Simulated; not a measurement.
# Bi (P2/m): a series of runs, part 2 of 2

**4. Relaxation of cell and atoms, PBEsol, target pressure 20 GPa, at which the enthalpy is minimised**

input.yaml reads:

```yaml
crystal:
  lattice:
    - [3.238376246, 0.0, 0.0]
    - [0.0, 3.22164332, 0.0]
    - [-0.0804548793, 0.0, 6.4438887882]
  atoms:
    - { symbol: Bi, position: [0.54424725, 0.0, 0.74957789] }
    - { symbol: Bi, position: [0.45575275, 0.0, 0.25042211] }
hamiltonian:
  xc: pbesol
  pseudopotentials: { kind: paw }
kpoints:
  mp_grid: { grid: [8, 8, 4] }
scf:
  occupations: { method: fermi_dirac, width: 0.05 }
output:
  forces: true
  stress: true
  eigenvalues: true
  write_density: true
  write_potential: true
  elf: true
  volumetric_format: npy
relax:
  f_tol: 0.01
  max_steps: 40
  cell: { stress_tol: 0.05, p_target: 20.0 }
```

Potentials or basis: built-in PAW.

The run is started by

```console
$ dft run input.yaml --threads 2 --pin off --max-ram 5632MiB --backend cpu --events-out ev --progress --plain --runs-dir out
```

Output:

```text
Warning: RAYON_NUM_THREADS=2 ignored (pool sized by the plan → 2); use --threads N
Engine: dft, aarch64-unknown-linux-gnu
Pseudopotentials: kind: paw
Pseudopotential: Bi, paw, valence charge 15, recommended cutoff 420 eV (normal), Bi.paw
Functional definition: PBEsol
  exchange = pbesol_x
  correlation = pbesol_c
Crystal: 2 atoms, lattice volume = 67.228 Å³
Basis set: ecut = 420 eV, 1307 PW (Γ), exchange–correlation on 48×48×90 points (8 copies of the dense FFT grid, shifted against one another)
Bands: 19, of which v1, the nominal top of the filled ones, is band 15 counted from 1 (14 counted from 0)
Symmetry: 4 space group operations
Space group: P2/m (ITA 10), of the structure as read, at distance tolerance 4.1e-5 Å
k-points: 90 of 256
Non-local potential: Bi, projectors of the file, l = 0: 2, l = 1: 2, l = 2: 2, l = 3: 2
PAW form: soft (Blöchl's): semilocal exchange-correlation on the pseudo side does not see the compensation charge
PAW frozen core: Bi, regenerated for the run's functional, and the local potential with it (the file was generated under x = pbe(κ = 0.804, μ = 0.2195149727645171), c = pbe(β = 0.06672455060314922))
PAW one-centre angular grid: Bi, 590 points (default); XC on 64 Gauss nodes
Initial density: superposition of atomic densities (neutral atoms: chi_scale 0, normalization atom), corrected by the library's trained network
Initial wavefunctions: pseudopotential atomic-orbital guess
Functional: x = pbesol(κ = 0.804, μ = 0.12345679012345678), c = pbesol(β = 0.046)
[... 168 lines left out ...]
  E_vpaw       = -573.315758  (= ΣTr[D̂ρ^β])
  E_aug_tail   = -0.000928  (compensation charges beyond the density's cutoff)
  E_ewald      = -3137.478073
  E_core_change = 0.179504  (= ΣΔE_core)
  E_smearing   = -0.006307  (= −TS)
  E_closure    = -0.000000  (closes the sum)
  Σ components = -24483.296803   (vs F -24483.296803, Δ=0.00e0)
--- Forces (eV/Å), atoms counted from 1 ---
  atom   1  Bi     0.00017604    -0.00000000    -0.00004417
  atom   2  Bi    -0.00017604     0.00000000     0.00004417
  max |Σ_I F_I| component: 0.00e0 eV/Å
--- Stress (GPa, compression-positive) ---
       19.993563      -0.000000      -0.000894
       -0.000000      19.980276      -0.000000
       -0.000894      -0.000000      19.966713
  P = ⅓ Tr σ = 19.9802 GPa (199.802 kbar)
--- Band table (eV; the first three rows and the last of 90) ---
  k-point 0: bands = ["-8.6207", "-8.5154", "-8.2703", "-8.2419", "-8.2319", "-8.0785", "-7.9639", "-7.9231", "-7.9176", "-7.8668", "-0.3343", "3.6520", "8.3043", "16.3191", "18.5446", "20.3785", "20.6382", "20.9416", "22.4737"]
  k-point 1: bands = ["-8.5923", "-8.5151", "-8.2537", "-8.2437", "-8.2131", "-8.0553", "-7.9580", "-7.9415", "-7.9291", "-7.9279", "0.0007", "2.5333", "10.1300", "16.7420", "17.8546", "18.9363", "19.4658", "21.1499", "21.5562"]
  k-point 2: bands = ["-8.5386", "-8.5386", "-8.2613", "-8.2613", "-8.0725", "-8.0725", "-7.9988", "-7.9988", "-7.9436", "-7.9436", "0.9974", "0.9975", "13.7263", "13.7264", "17.9104", "17.9105", "20.0397", "20.0398", "21.7939"]
  k-point 89: bands = ["-8.3538", "-8.3537", "-8.3386", "-8.3386", "-8.1608", "-8.1608", "-7.8608", "-7.8608", "-7.7295", "-7.7295", "6.4822", "6.4825", "10.7473", "10.7473", "11.2807", "11.2809", "17.2373", "17.2375", "19.3703"]
--- Relaxed structure (13 steps of the walk, 13 accepted, 1 SCFs on fresh bases) ---
  F+E_penalty+E_count = -24483.29680277 eV   max|allowed force component| = 1.760e-4 eV/Å   (the final SCF, on the basis selected at the relaxed cell)
  cell:  # Å, volume = 51.5413 Å³
    - [3.1858653412880154, -4.7681898197930324e-18, 0.02147401789565123]
    - [-4.743552235600289e-18, 2.9822080002072657, 1.1309051351255897e-16]
    - [-0.03642017461364108, 2.263206263311382e-16, 5.424631299788828]
  atoms:
    - { symbol: Bi, position: [0.7499742468484181, -1.8771826721985068e-19, 0.7500005544596441] }
    - { symbol: Bi, position: [0.25002575315158193, 1.8771826721983835e-19, 0.24999944554035566] }
```

v_z.tsv:

```text
# z_ang	v_es[eV]	v_tot[eV]
# format = dft-planar-average/11
# xc	pbesol
# density_cutoff_ev	1680
# datasets	Bi=:simpson_from_first_knot:soft:shift=-1419528
# lattice	3.185865341	-0.000000000	0.021474018
# lattice	-0.000000000	2.982208000	0.000000000
# lattice	-0.036420175	0.000000000	5.424631300
# sites	2
# site	83	2.362001809	0.000000000	4.084581443
# site	83	0.787443358	0.000000000	1.361523875
0.000000	1.496399e1	6.217421e0
0.135619	1.470873e1	5.871985e0
0.271238	1.391017e1	4.789941e0
0.406857	1.247232e1	2.870656e0
0.542475	1.022311e1	-4.931087e-2
0.678094	7.007714e0	-4.045213e0
[... 32 lines left out ...]
5.153516	1.391017e1	4.789941e0
5.289135	1.470873e1	5.871985e0
```

Run time: 41 s. Hardware: 2 threads of Arm Neoverse V2, shared host; peak memory 0.4 GiB.

Results:

```
Free energy                                            : -24483.2968 eV
Relaxed volume                                         : 25.77 Å³/atom
Relaxed cell                                           : a = 3.186 Å, b = 2.982 Å, c = 5.425 Å, α = 90.00°, β = 90.00°, γ = 90.00°
Space group after relaxing (to 0.05 Å)                 : Cmmm (No. 65)
Energy change on relaxing (the enthalpy is what falls) : +317.5 meV/atom
Ionic steps                                            : 14
Pressure after relaxing                                : 20.0 GPa
Band gap on the k mesh                                 : none (metal or under the smearing width)
```

Step by step:
| step | energy change (eV) | largest force (eV/Å) | volume (Å³) |
| --- | --- | --- | --- |
| 1 | 0.0000 | 0.0128 | 67.23 |
| 2 | 0.2387 | 0.0625 | 58.05 |
| 3 | 0.8590 | 0.1842 | 51.73 |
| 4 | 0.6850 | 0.1781 | 52.41 |
| 5 | 0.6114 | 0.0826 | 52.32 |
| 6 | 0.6235 | 0.2109 | 51.84 |
| 7 | 0.6231 | 0.0469 | 51.69 |
| 8 | 0.6281 | 0.0744 | 51.63 |
| 9 | 0.6558 | 0.0400 | 51.38 |
| 10 | 0.6078 | 0.0029 | 51.75 |
| 11 | 0.6356 | 0.0027 | 51.52 |
| 12 | 0.6348 | 0.0012 | 51.53 |
| 13 | 0.6327 | 0.0002 | 51.54 |
| 14 | 0.6350 | 0.0002 | 51.54 |

Final structure:
```yaml
crystal:
  lattice:
    - [3.18587, 0.00000, 0.02147]
    - [0.00000, 2.98221, 0.00000]
    - [-0.03642, 0.00000, 5.42463]
  atoms:
    - { symbol: Bi, position: [0.74997, 0.00000, 0.75000] }
    - { symbol: Bi, position: [0.25003, 0.00000, 0.25000] }
```

Levels at points of the mesh, in eV from the Fermi level:
```
              k point  band 13  band 14  band 15  band 16  band 17  band 18
   (0.00, 0.00, 0.00)    -6.75     1.27     3.49     5.33     5.59     5.89
  (0.00, 0.00, -0.50)    -1.33    -1.33     2.86     2.86     4.99     4.99
  (0.00, -0.50, 0.00)    -7.04    -4.27    -3.64     2.28     3.91     8.37
 (0.00, -0.50, -0.50)    -5.74    -5.74     1.54     1.54     5.70     5.70
  (-0.50, 0.00, 0.00)    -4.68    -4.68    -2.34    -2.33     7.21     7.21
 (-0.50, 0.00, -0.50)    -6.79    -6.79     1.65     1.65     6.27     6.27
 (-0.50, -0.50, 0.00)    -3.86    -3.86    -2.03    -2.03     0.35     0.35
(-0.50, -0.50, -0.50)    -4.31    -4.30    -3.77    -3.77     2.19     2.19
```

Caveat: the volume moved by over 15 %; the plane-wave basis is chosen anew once the cell has moved, so the energies of steps on either side of that aren't comparable; spin-orbit coupling is left out, which moves the levels of the heavy elements; the PAW data sets come from PBE, with cores solved anew for the run's functional, which leaves a small shift of forces and pressure.

**5. Relaxation of cell and atoms, PBEsol, target pressure 30 GPa, at which the enthalpy is minimised**

Edit input.yaml of step 4 so:

```diff
@@ -19,6 +19,2 @@
   eigenvalues: true
-  write_density: true
-  write_potential: true
-  elf: true
-  volumetric_format: npy
 relax:
@@ -26,2 +22,2 @@
   max_steps: 40
-  cell: { stress_tol: 0.05, p_target: 20.0 }
+  cell: { stress_tol: 0.05, p_target: 30.0 }
```

The run is started by

```console
$ dft run input.yaml --threads 2 --pin off --max-ram 5632MiB --backend cpu --events-out ev --progress --plain --runs-dir out
```

It took 39 s on 2 threads of Arm Neoverse V2, shared host; peak memory 0.39 GiB.

The run converged. Its results:

| Quantity | Value |
| --- | --- |
| Free energy | -24482.8081 eV |
| Relaxed volume | 24.19 Å³/atom |
| Relaxed cell | a = 3.144 Å, b = 2.918 Å, c = 5.273 Å, α = 90.00°, β = 90.01°, γ = 90.00° |
| Space group after relaxing (to 0.05 Å) | Cmmm (No. 65) |
| Energy change on relaxing (the enthalpy is what falls) | +561.8 meV/atom |
| Ionic steps | 14 |
| Pressure after relaxing | 30.0 GPa |
| Band gap on the k mesh | none (metal or under the smearing width) |

Step by step:
| step | energy change (eV) | largest force (eV/Å) | volume (Å³) |
| --- | --- | --- | --- |
| 1 | 0.0000 | 0.0128 | 67.23 |
| 2 | 0.2452 | 0.0613 | 57.96 |
| 3 | 1.1430 | 0.1711 | 50.25 |
| 4 | 1.1638 | 0.2518 | 49.63 |
| 5 | 1.1435 | 0.2944 | 49.31 |
| 6 | 1.1234 | 0.2359 | 48.96 |
| 7 | 1.1598 | 0.1023 | 48.27 |
| 8 | 1.0986 | 0.0110 | 48.52 |
| 9 | 1.1216 | 0.0979 | 48.39 |
| 10 | 1.1144 | 0.0089 | 48.41 |
| 11 | 1.1247 | 0.0024 | 48.35 |
| 12 | 1.1205 | 0.0008 | 48.38 |
| 13 | 1.1211 | 0.0001 | 48.37 |
| 14 | 1.1236 | 0.0001 | 48.37 |

Final structure:
```cif
data_structure
_symmetry_space_group_name_H-M 'P 1'
_symmetry_Int_Tables_number 1
_cell_length_a 3.1443
_cell_length_b 2.9178
_cell_length_c 5.2726
_cell_angle_alpha 90.000
_cell_angle_beta 90.006
_cell_angle_gamma 90.000
_cell_volume 48.37
loop_
_atom_site_label
_atom_site_type_symbol
_atom_site_fract_x
_atom_site_fract_y
_atom_site_fract_z
_atom_site_occupancy
Bi1 Bi 0.75001 0.00000 0.75000 1
Bi2 Bi 0.24999 0.00000 0.25000 1
```

Levels at points of the mesh, in eV from the Fermi level:
| k point | band 11 | band 12 | band 13 | band 14 | band 15 | band 16 | band 17 | band 18 | band 19 |
| --- | --- | --- | --- | --- | --- | --- | --- | --- | --- |
| (0.00, 0.00, 0.00) | -15.97 | -11.44 | -7.18 | 1.07 | 3.67 | 5.57 | 5.86 | 6.04 | 8.10 |
| (0.00, 0.00, -0.50) | -14.52 | -14.52 | -1.17 | -1.17 | 2.83 | 2.83 | 5.33 | 5.33 | 6.69 |
| (0.00, -0.50, 0.00) | -12.67 | -8.08 | -7.52 | -4.52 | -3.79 | 2.23 | 3.95 | 8.17 | 9.12 |
| (0.00, -0.50, -0.50) | -11.29 | -11.29 | -6.10 | -6.10 | 2.00 | 2.00 | 5.96 | 5.96 | 6.50 |
| (-0.50, 0.00, 0.00) | -12.23 | -12.23 | -4.83 | -4.83 | -2.53 | -2.53 | 7.69 | 7.69 | 10.32 |
| (-0.50, 0.00, -0.50) | -11.80 | -11.80 | -7.27 | -7.27 | 1.84 | 1.84 | 6.62 | 6.62 | 7.74 |
| (-0.50, -0.50, 0.00) | -8.98 | -8.98 | -4.16 | -4.16 | -1.91 | -1.91 | 0.38 | 0.38 | 3.67 |
| (-0.50, -0.50, -0.50) | -8.45 | -8.45 | -4.59 | -4.59 | -4.06 | -4.06 | 2.05 | 2.05 | 4.77 |

Caveat: the volume moved by over 15 %; the plane-wave basis is chosen anew once the cell has moved, so the energies of steps on either side of that aren't comparable; spin-orbit coupling is left out, which moves the levels of the heavy elements; the PAW data sets come from PBE, with cores solved anew for the run's functional, which leaves a small shift of forces and pressure.

**6. Summary**

```csv
cell,target pressure (GPa),gap on the mesh (eV),pressure (GPa)
relaxed to 5 GPa,5,none,5.0
relaxed to 10 GPa,10,none,10.0
relaxed to 20 GPa,20,none,20.0
relaxed to 30 GPa,30,none,30.0
```

Alike in all rows: task relaxation of cell and atoms; level PBEsol; potentials or basis built-in PAW; no spin polarisation; k mesh 8 × 8 × 4; cutoff (eV) 420; smearing fermi-dirac 0.05 eV.

Caveats: the plane-wave basis is chosen anew once the cell has moved, so the energies of steps on either side of that aren't comparable; spin-orbit coupling is left out, which moves the levels of the heavy elements; the PAW data sets come from PBE, with cores solved anew for the run's functional, which leaves a small shift of forces and pressure; the volume moved by over 15 % (some runs).

Total energies depend on the potentials used, so only differences within one code and one set of settings carry meaning.
